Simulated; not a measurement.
**YbSi2: the effect of fixed moment**

YbSi2:

```
Yb Si
1.0
     3.77100    0.00000    0.00000
    -1.88550    3.26578    0.00000
     0.00000    0.00000    4.09800
Yb Si
1 2
Direct
  0.00000 0.00000 0.00000
  0.66667 0.33333 0.50000
  0.33333 0.66667 0.50000
```

Alike in all runs:

| Item | Value |
| --- | --- |
| Program | unnamed code |
| Task | single point |
| Functional | PBEsol |
| Potentials or basis | built-in PAW |
| Cutoff | 420 eV (not typed: the program's choice for these potentials) |
| k mesh | 7 × 7 × 6 |
| Occupations | fermi-dirac, width 0.05 eV |

```csv
fixed moment,spin,starting moments,energy over the lowest run (meV/atom),pressure (GPa)
0,"collinear spin, program default start",-,0.0,11.3
0.2,"collinear spin, ferromagnetic start","[0.2, 0.0, 0.0] μB",3.4,11.4
0.5,"collinear spin, ferromagnetic start","[0.5, 0.0, 0.0] μB",28.2,12.1
0.8,"collinear spin, ferromagnetic start","[0.8, 0.0, 0.0] μB",70.7,12.5
1,"collinear spin, ferromagnetic start","[1.0, 0.0, 0.0] μB",110.0,13.0
1.2,"collinear spin, ferromagnetic start","[1.2, 0.0, 0.0] μB",157.6,13.4
1.5,"collinear spin, ferromagnetic start","[1.5, 0.0, 0.0] μB",241.7,14.4
2,"collinear spin, ferromagnetic start","[2.0, 0.0, 0.0] μB",?,?
```

Question: What does the run with fixed moment 2 give?

Answer: Energy over the lowest run 418.5 meV/atom; pressure 16.3 GPa.

Worked out: A parabola through the other rows of the energy over the lowest run, of slope 421 meV/atom per unit of fixed moment there, extrapolates to 427.0 meV/atom, against the run's 418.5. A parabola through the other rows of the pressure, of slope 3.77 GPa per unit of fixed moment there, extrapolates to 16.1 GPa, against the run's 16.3.

Caveats: the total moment is fixed, so each spin has its own Fermi level; the PAW data sets come from PBE, with cores solved anew for the run's functional, which leaves a small shift of forces and pressure; the thresholds are loose for stress.

Timing: 8 timed runs behind this (PBEsol single point; inputs of 3 atoms) took 4.8 to 13 s of wall time each (median 9.2 s), on 2 threads of Intel Xeon at 2.5 GHz (Skylake/Cascade Lake). Launch command: `dft run input.yaml --threads 2 --pin off --max-ram 5632MiB --backend cpu --events-out ev --progress --plain --runs-dir out`. The hosts were shared, so the times are rough. The program was a development build.
